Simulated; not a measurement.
Crystal: TiRh3.

```
Rh Ti
1.0
     3.82200    0.00000    0.00000
     0.00000    3.82200    0.00000
     0.00000    0.00000    3.82200
Rh Ti
3 1
Direct
  0.50000 0.50000 0.00000
  0.50000 0.00000 0.50000
  0.00000 0.50000 0.50000
  0.00000 0.00000 0.00000
```

```yaml
Program: an electronic-structure code
Task: relaxation of cell and atoms
Functional: PBEsol
Potentials_or_basis: built-in PAW
Cutoff: "420 eV (not typed: the program's choice for these potentials)"
k_mesh: 7 × 7 × 7
Occupations: fermi-dirac, width 0.05 eV
Spin: no spin polarisation
```

At the start: volume 13.96 Å³/atom.

Question: How do energy, volume and symmetry change on relaxing?

Answer: It ends after 5 steps and the volume is 13.72 Å³/atom (-1.7 %); space group Pm-3m (No. 221, to 0.05 Å).

Step by step:
```csv
step,energy change (eV),largest force (eV/Å),volume (Å³)
1,0.0000,0.0000,55.83
2,-0.0040,0.0000,54.07
3,-0.0134,0.0000,54.90
4,-0.0134,0.0000,54.88
5,-0.0129,0.0000,54.88
```

Final structure:
```cif
data_structure
_symmetry_space_group_name_H-M 'P 1'
_symmetry_Int_Tables_number 1
_cell_length_a 3.8002
_cell_length_b 3.8002
_cell_length_c 3.8002
_cell_angle_alpha 90.000
_cell_angle_beta 90.000
_cell_angle_gamma 90.000
_cell_volume 54.88
loop_
_atom_site_label
_atom_site_type_symbol
_atom_site_fract_x
_atom_site_fract_y
_atom_site_fract_z
_atom_site_occupancy
Rh1 Rh 0.50000 0.50000 0.00000 1
Rh2 Rh 0.50000 0.00000 0.50000 1
Rh3 Rh 0.00000 0.50000 0.50000 1
Ti1 Ti 0.00000 0.00000 0.00000 1
```

Caveat: the plane-wave basis is chosen anew once the cell has moved, so the energies of steps on either side of that aren't comparable; the PAW data sets come from PBE, with cores solved anew for the run's functional, which leaves a small shift of forces and pressure.

The PBEsol cell relaxation behind this (4 atoms in its input) took 5.3 s on 2 threads of Intel Xeon 6975P-C (Granite Rapids), with a peak memory of 0.41 GiB. Launch command: `dft run input.yaml --threads 2 --pin off --max-ram 5632MiB --backend cpu --events-out ev --progress --plain --runs-dir out`. The host was shared, so the time is rough. The program was a development build.
